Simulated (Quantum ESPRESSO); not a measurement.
The system is Rh.

```xyz
1
Lattice="0.0000 1.8979 1.8979 1.8979 0.0000 1.8979 1.8979 1.8979 0.0000" Properties=species:S:1:pos:R:3 pbc="T T T"
Rh    0.0000    0.0000    0.0000
```

Base run:

```yaml
Program: Quantum ESPRESSO 7.5
Functional: EV93PW91
Potentials_or_basis: SG15 PBE 1.2
Cutoff: 952 eV
Density_cutoff: 3810 eV
k_mesh: 12 × 12 × 12
Occupations: fermi-dirac, width 0.05 eV
Spin: no spin polarisation
```

Its results: band gap on the k mesh none (metal or under the smearing width); pressure 36.2 GPa.

**Question.** The run is repeated on the same cell with these changes: functional from EV93PW91 to LDA. What comes out?

**Answer.** Band gap on the k mesh none (metal or under the smearing width); pressure -11.3 GPa.

Caveats: the potentials were made for another functional, which shifts forces and pressure; the potentials were made for a functional far from this one (some runs); the pressure on the cell as given is tens of GPa (some runs).

Wall times: EV93PW91 band structure, 23 s; LDA band structure, 24 s. They ran on one thread of Arm Neoverse V1. Each time covers all that its run computed. The hosts were shared with other jobs, which can slow a run.
